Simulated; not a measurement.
Runs of the program on TiRh3. It takes space group Pm-3m (No. 221, cubic). Conventional cell: a = 3.822 Å, b = 3.822 Å, c = 3.822 Å, α = 90.00°, β = 90.00°, γ = 90.00°. Rh (site symmetry 4/mmm) has 8 Rh at 2.70 Å and 4 Ti at 2.70 Å as nearest neighbours. Ti (site symmetry m-3m) is surrounded by 12 Rh at 2.70 Å.

```csv
task,level,cutoff (eV),basis error allowed,pressure (GPa)
band structure,r2SCAN,254,0.002 eV/atom,-0.1
band structure,LDA,254,0.002 eV/atom,(a)
single point,PBEsol,274,0.001 eV/atom,-4.3
band structure,PBEsol,254,0.002 eV/atom,-4.3
```

Alike in all rows: potentials or basis all-electron LAPW, scalar-relativistic; no spin polarisation; cell as given; k mesh 7 × 7 × 7; smearing fermi-dirac 0.05 eV.

Estimate the missing entries.

(a) -10.1.

Not every run made on this cell is shown here.

Timing: 4 timed runs behind this (inputs of 4 atoms) took 18 to 28 s of wall time each, on 2 threads of AMD EPYC 7R43 (Zen 3) or Arm Neoverse V1. The hosts were shared, and the program was a development build.
